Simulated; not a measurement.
## CdTe: equation of state with PBE

The system is CdTe.

```
Te Cd
1.0
     0.00000    3.20500    3.20500
     3.20500    0.00000    3.20500
     3.20500    3.20500    0.00000
Te Cd
1 1
Direct
  0.75000 0.75000 0.75000
  0.00000 0.00000 0.00000
```

| Item | Value |
| --- | --- |
| Program | unnamed code |
| Task | equation of state |
| Functional | PBE |
| Potentials or basis | built-in PAW earlier set |
| Cutoff | 640 eV |
| Density cutoff | 2560 eV |
| k mesh | 7 × 7 × 7 |
| Occupations | fermi-dirac, width 0.05 eV |
| Spin | no spin polarisation |

```
Equilibrium volume : 36.25 Å³/atom (rough: see the caveat)
Bulk modulus       : 35 GPa (rough)
```

Energy against volume, from the lowest point:
| volume (Å³/atom) | energy (meV/atom) |
| --- | --- |
| 30.947 | 109.50 |
| 31.605 | 79.13 |
| 32.263 | 54.30 |
| 32.922 | 34.45 |
| 33.580 | 19.08 |
| 34.239 | 7.73 |
| 34.897 | 0.00 |

All runs of the series together: 23 s on 2 threads of Arm Neoverse V1, with other jobs on the host.

Caveat: the minimum lies near or beyond the end of the volumes run. Spin-orbit coupling is left out, which matters for the levels of Te.
